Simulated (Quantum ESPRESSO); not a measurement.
CSO in Quantum ESPRESSO: the effect of functional

CSO:

```
S O C
1.0
     2.60072   -3.62786    0.00000
     2.60072    3.62786    0.00000
    -0.93099    0.00000    4.14162
S O C
1 1 1
Direct
  0.31168 0.31168 0.99850
  0.78374 0.78374 0.43643
  0.58039 0.58039 0.24835
```

The cell comes from a database or a generator and needn't be the stable form of this composition.

Alike in all runs:

```yaml
Program: Quantum ESPRESSO 7.5
Task: dielectric tensor
Cutoff: 612 eV
Density_cutoff: 4898 eV
k_mesh: 4 × 4 × 4, shifted
Occupations: fermi-dirac, width 0.05 eV
Spin: no spin polarisation
```

| functional | potentials or basis | pressure (GPa) | largest force (eV/Å) | dielectric constant (mean) |
| --- | --- | --- | --- | --- |
| LDA | GBRV 1.5 LDA | ? | ? | ? |
| PBEsol | GBRV 1.5 PBEsol | -0.5 | 0.67 | 2.16 |
| WC | GBRV 1.5 PBE | 0.0 | 0.57 | 2.15 |
| BLYP | GBRV 1.5 PBE | 0.9 | 0.72 | 2.16 |
| AM05 | GBRV 1.5 PBE | 0.3 | 0.43 | 2.15 |

Question: What does the run with functional LDA give?

Answer: Pressure -2.1 GPa; largest force 1.15 eV/Å; dielectric constant 2.19 mean.

Caveats: the potentials were made for another functional, which shifts forces and pressure (some runs); forces of over 1 eV/Å show positions far from the minimum, so gaps and moduli don't describe the material at rest (some runs).

Time and hardware: 5 timed runs behind this (inputs of 3 atoms) took 1.7 to 2 min of wall time each (median 2 min), on one thread of Intel Xeon 6975P-C (Granite Rapids). The hosts were shared, so the times are rough.
